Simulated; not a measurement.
C3N4: a ladder of calculations

Cell of run 1: a Materials Project structure (computed, not necessarily an observed phase), taken as it stands.

Space group Cmcm (No. 63); a = 7.1350, b = 12.3534, c = 7.1376 Å.

| site | Wyckoff | site symmetry | x | y | z |
| --- | --- | --- | --- | --- | --- |
| C1 | 8g | ..m | 0.6789 | 0.9999 | 0.2500 |
| C2 | 8g | ..m | 0.8313 | 0.8367 | 0.2500 |
| C3 | 4c | m2m | 0.5000 | 0.5055 | 0.2500 |
| C4 | 4c | m2m | 0.5000 | 0.1793 | 0.2500 |
| N13 | 4c | m2m | 0.5000 | 0.0598 | 0.2500 |
| N14 | 8g | ..m | 0.8371 | 0.0580 | 0.2500 |
| N15 | 8g | ..m | 0.6711 | 0.8922 | 0.2500 |
| N16 | 4c | m2m | 0.5000 | 0.3929 | 0.2500 |
| N17 | 8g | ..m | 0.3343 | 0.2292 | 0.2500 |

One atom of each set is listed; the run and its k-mesh use a cell of 28 atoms with edges of 7.13, 7.13, 7.14 Å.

All runs are DFT with the program (plane waves and PAW, scalar-relativistic unless spin–orbit coupling is named, Γ-centred meshes, Fermi–Dirac smearing where given) in this cell.

Run 1: PBE, atoms as given; 420 eV, 5×5×4 k-points, smearing 0.02 eV.
Run 2: r2SCAN, atoms as given; 500 eV, 5×5×4 k-points, smearing 0.02 eV.
Run 3: PBEsol, atoms as given; 420 eV, 5×5×4 k-points, smearing 0.02 eV.

```csv
run,C1 V_zz (η),C4 V_zz (η),N13 V_zz (η)
1,-2.02 (0.57),-2.08 (0.54),-8.30 (0.02)
2,-2.25 (0.72),-2.31 (0.68),-8.68 (0.02)
3,?,?,?
```

V_zz in 10²¹ V/m²; 3 of the 9 sets of like atoms are followed.

Q: Estimate the row of run 3.

A: C1: -2.04 (0.61); C4: -2.09 (0.57); N13: -7.98 (0.02). It lies nearest to run 1, from whose tensors on these sites it differs by 0.32 at most (largest principal value of the difference, on N13).

In run 2 the atoms aren't at the calculated equilibrium (largest force 0.36 eV/Å).

Time and hardware: 3 timed runs behind this (inputs of 28 atoms) took 45 to 70 s of wall time each, on one thread of Intel Xeon 6975P-C (Granite Rapids). Launch command: `dft run input.yaml --threads 1 --pin off --max-ram 2560MiB --backend cpu --events-out ev --progress --plain --runs-dir out`. The hosts were shared, so the times are rough. The program was a development build.
